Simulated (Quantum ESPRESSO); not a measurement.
Crystal: ReB2.

```
Re B
1.0
     2.90000    0.00000    0.00000
    -1.45000    2.51147    0.00000
     0.00000    0.00000    7.47800
Re B
2 4
Direct
  0.66667 0.33333 0.75000
  0.33333 0.66667 0.25000
  0.66667 0.33333 0.45200
  0.33333 0.66667 0.95200
  0.66667 0.33333 0.04800
  0.33333 0.66667 0.54800
```

Program: Quantum ESPRESSO 7.5. Alike in all runs: task band structure; no spin polarisation; cell as given; smearing fermi-dirac 0.05 eV.

Problem. Order these runs on this cell by their pressure, lowest first.
A. level LDA; potentials or basis GBRV 1.5 LDA; k mesh 11 × 11 × 4; cutoff (eV) 612; SCF threshold 1.2e-09 Ry; form of the LDA correlation PZ81
B. level r2SCAN; potentials or basis SG15 PBE 1.2; k mesh 8 × 8 × 3; cutoff (eV) 952; SCF threshold 1e-08 Ry; symmetry off
C. level PBEsol; potentials or basis GBRV 1.5 PBEsol; k mesh 11 × 11 × 4; cutoff (eV) 612; SCF threshold 1.2e-09 Ry

Solution. A (-8.9 GPa), C (-3.4 GPa), B (-0.7 GPa).

Caveats: the potentials were made for another functional, which shifts forces and pressure (some runs).

Wall time of the runs with 6 atoms in the input: PBEsol band structure, 63 s; LDA band structure, 73 s; r2SCAN band structure, 7.1 min. They ran on 2 MPI ranks of Arm Neoverse V2. Each time covers all that its run computed. The hosts were shared with other jobs.
